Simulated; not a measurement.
## Sn2Ir: the effect of functional

Sn2Ir:

```
CELL_PARAMETERS angstrom
0.00000 3.23115 3.23115
3.23115 0.00000 3.23115
3.23115 3.23115 0.00000
ATOMIC_POSITIONS crystal
Ir 0.00000 0.00000 0.00000
Sn 0.75000 0.75000 0.75000
Sn 0.25000 0.25000 0.25000
```

The cell isn't the ideal one: volume scaled by 1.06.

Alike in all runs:

```yaml
Program: an electronic-structure code
Task: single point
Potentials_or_basis: all-electron LAPW, scalar-relativistic
Cutoff: 241 eV (chosen from the basis error)
Basis_error_allowed: 0.002 eV/atom
k_mesh: 7 × 7 × 7
Occupations: fermi-dirac, width 0.05 eV
Spin: no spin polarisation
```

```csv
functional,pressure (GPa)
LDA,?
PBEsol,-6.0
r2SCAN,-5.5
```

Task: What does the run with functional LDA give?

Result: Pressure -8.3 GPa.

Time and hardware: 3 timed runs behind this (inputs of 3 atoms) took 7.6 to 11 s of wall time each, on 2 threads of Arm Neoverse V2. The hosts were shared with other jobs. The program was a development build.
